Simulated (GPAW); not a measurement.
Crystal: Nb3Sn.

```
Sn Nb
1.0
     5.28210    0.00000    0.00000
     0.00000    5.28210    0.00000
     0.00000    0.00000    5.28210
Sn Nb
2 6
Direct
  0.50000 0.50000 0.50000
  0.00000 0.00000 0.00000
  0.00000 0.50000 0.25000
  0.00000 0.50000 0.75000
  0.50000 0.25000 0.00000
  0.75000 0.00000 0.50000
  0.50000 0.75000 0.00000
  0.25000 0.00000 0.50000
```

- Program: GPAW 26.7.0
- Task: relaxation of cell and atoms
- Functional: PBEsol
- Dispersion: D3(BJ)+ATM
- Potentials or basis: PAW data sets generated in the run's folder for this functional
- Cutoff: 600 eV
- Basis: pw
- k mesh: 4 × 4 × 4
- Occupations: fermi-dirac, width 0.05 eV
- Spin: no spin polarisation

At the start: pressure -8.4 GPa; volume 18.42 Å³/atom.

**Question.** Where does the relaxation end?

**Answer.** Over 4 steps the energy falls by 24.8 meV/atom and the volume is 17.53 Å³/atom (-4.8 %); space group Pm-3n (No. 223, to 0.05 Å).

The path:
```tsv
step	energy change (eV)	largest force (eV/Å)	pressure (GPa)	volume (Å³)
1	0.0000	0.0000	-8.43	147.37
2	-0.0386	0.0000	-7.63	146.61
3	-0.1979	0.0001	0.47	139.88
4	-0.1983	0.0000	-0.02	140.24
```

Final structure:
```
CELL_PARAMETERS angstrom
5.19552 0.00000 0.00000
0.00000 5.19552 0.00000
0.00000 0.00000 5.19552
ATOMIC_POSITIONS crystal
Sn 0.50000 0.50000 0.50000
Sn 0.00000 0.00000 0.00000
Nb 0.00000 0.50000 0.25000
Nb 0.00000 0.50000 0.75000
Nb 0.50000 0.25000 0.00000
Nb 0.75000 0.00000 0.50000
Nb 0.50000 0.75000 0.00000
Nb 0.25000 0.00000 0.50000
```

Caveat: the real-space grid changes only in steps as the cell moves; pairwise dispersion overbinds metals, which lowers pressure and volume.

Time and hardware: the GPAW run behind this (8 atoms in its input) took 5.4 min of wall time on one thread of Arm Neoverse V2. The host was shared with other jobs.
